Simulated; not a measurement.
Start of a relaxation, 1 H2Se a cell, tilted, over a bridge Ga-Ga site (GaAs, F-43m (No. 216), (1 1 0) face):

```yaml
crystal:
  lattice:
    - [8.02671, 0.00000, 0.00000]
    - [0.00000, 5.67574, 0.00000]
    - [0.00000, 0.00000, 25.76553]
  atoms:
    - { symbol: Ga, position: [0.25000, 0.50000, 0.31049] }
    - { symbol: Ga, position: [0.75000, 0.50000, 0.31049] }
    - { symbol: As, position: [0.50000, 0.25000, 0.31049] }
    - { symbol: As, position: [0.00000, 0.25000, 0.31049] }
    - { symbol: Ga, position: [0.50000, 0.00000, 0.38837] }
    - { symbol: Ga, position: [0.00000, 0.00000, 0.38837] }
    - { symbol: As, position: [0.75000, 0.75000, 0.38837] }
    - { symbol: As, position: [0.25000, 0.75000, 0.38837] }
    - { symbol: Ga, position: [0.75000, 0.50485, 0.47112] }
    - { symbol: Ga, position: [0.25000, 0.50485, 0.47112] }
    - { symbol: As, position: [0.00000, 0.25545, 0.46686] }
    - { symbol: As, position: [0.50000, 0.25545, 0.46686] }
    - { symbol: Ga, position: [0.00000, 0.93837, 0.52974] }
    - { symbol: Ga, position: [0.50000, 0.93837, 0.52974] }
    - { symbol: As, position: [0.25000, 0.72216, 0.55475] }
    - { symbol: As, position: [0.75000, 0.72216, 0.55475] }
    - { symbol: Se, position: [0.67842, 0.18239, 0.64266] }
    - { symbol: H, position: [0.63156, 0.09794, 0.69740] }
    - { symbol: H, position: [0.75000, 0.93837, 0.62966] }
```

Computed with an electronic-structure code, DFT PBE+D3(BJ), scalar-relativistic, plane waves, PAW. Plane waves to 420 eV, a k mesh through Γ of 2×3×1 on the computed 19-atom cell and Gaussian smearing (0.05 eV); no spin polarisation. A dipole correction removes the field between periodic images along c.

Atoms 1, 2, 3, 4, 5, 6, 7, 8 (counted from 1) are held. The cell is fixed. Force threshold 0.04 eV/Å.

(1) Where does it end?

The end is the local minimum or symmetric point that this start leads to. The slab is only 6.0 Å thick, so the energy isn't converged with thickness.

Answers

(1) The energy falls by 0.502 eV in 22 steps, to:

```xyz
19
Lattice="8.0267 0.0000 0.0000 0.0000 5.6757 0.0000 0.0000 0.0000 25.7655" Properties=species:S:1:pos:R:3 pbc="T T T"
Ga    2.0067    2.8379    8.0000
Ga    6.0200    2.8379    8.0000
As    4.0134    1.4189    8.0000
As    0.0000    1.4189    8.0000
Ga    4.0134    0.0000   10.0067
Ga    0.0000    0.0000   10.0067
As    6.0200    4.2568   10.0067
As    2.0067    4.2568   10.0067
Ga    6.0125    2.8654   12.1322
Ga    2.0182    2.8723   12.1416
As    0.0028    1.4538   12.0348
As    4.0137    1.4461   12.0035
Ga    0.0027   -0.3481   13.6517
Ga    4.0174   -0.1996   13.7943
As    2.0169    4.1233   14.2878
As    6.0128    4.1144   14.2750
Se    4.0820    1.5813   15.9468
H     3.1871    0.6712   16.7166
H     5.2666    0.8780   16.5063
```

Cost: 1 run of about 9.5 core-minutes, on AMD EPYC 9R45 (Zen 5) (shared hosts).